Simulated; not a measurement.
Epitaxial strain in CaGaSi: moduli and critical thickness

Theory: DFT PBE, scalar-relativistic, plane waves, PAW. (420 eV cutoff, 12×12×10 k-mesh, Gaussian smearing of 0.10 eV, no spin polarisation)

Reference structure (relaxed):

```yaml
crystal:
  lattice:
    - [4.14927, 0.00000, 0.00000]
    - [-2.07463, 3.59337, 0.00000]
    - [0.00000, 0.00000, 4.36476]
  atoms:
    - { symbol: Ca, position: [0.66667, 0.33333, 0.00000] }
    - { symbol: Ga, position: [0.00000, 0.00000, 0.50000] }
    - { symbol: Si, position: [0.33333, 0.66667, 0.50000] }
```

The a-b plane is strained alike in both directions, as on a substrate, while c and the atoms relax within the symmetry that the strain leaves. Stress is positive in compression; energies are free energies at the smearing used, per atom. In a metal the modulus and the response of c depend on the k mesh and the smearing, and in simple metals such as Al they can be off by tens of per cent.

```csv
strain (%),c (Å),σ in plane (GPa),ΔE (meV/atom)
-4.5,4.4751,10.76,59.66
-3.0,4.4407,6.57,25.32
-1.5,4.4008,3.07,6.14
+0.0,4.3648,0.02,0.00
+1.5,4.3370,-2.53,5.36
+3.0,4.3119,-4.69,20.34
+4.5,4.2919,-6.49,43.70
```

Get the biaxial modulus twice, from the stresses and from the energies of the innermost pair.

From stress: M = −Δσ/Δε = (3.07 − (-2.53)) / 0.030 = 187 GPa. Two in-plane directions each store σε/2, so the energy density is Mε²: M = (mean ΔE)/(V ε²) = 5.75 meV / (21.693 Å³ × 0.015²) × 0.16022 GPa Å³/meV = 189 GPa. The two agree.

How well does Mε², with M from the stresses, predict the outermost points?

51.2 meV predicted against 59.7 computed at -4.5 %; 51.2 meV predicted against 43.7 computed at +4.5 %. Compression costs more than stretching, the usual sign of bonds that stiffen as they shorten.

How does c respond, and up to what thickness can a film with 1 % or 2 % misfit stay coherent on a thick substrate?

c answers with ε_c = −0.49 ε. In an isotropic solid that ratio is 2ν/(1 − ν), so ν = r/(2 + r) = 0.20. A film of thickness h stores Mε²h per area, 18.7 mJ/m² per nm at 1 %. The Matthews–Blakeslee balance for pure edge misfit dislocations, h = b/(8πf(1 + ν)) × (ln(h/b) + 1), with b taken as the in-plane vector a = 4.15 Å, solved by iteration, gives 4.7 nm at f = 1 % and 1.6 nm at 2 %. This is an isotropic estimate in which the moduli cancel; the real Burgers vector, glide system, anisotropy and slow kinetics can shift it by a factor of a few, mostly upward.

Wall-clock times with 3 atoms in the input, where recorded: PBE single point, 9.4 s; PBE cell relaxation (6 runs), 27 to 35 s each. They ran on one thread (processor not recorded). This isn't a like-for-like benchmark. The program was a development build.
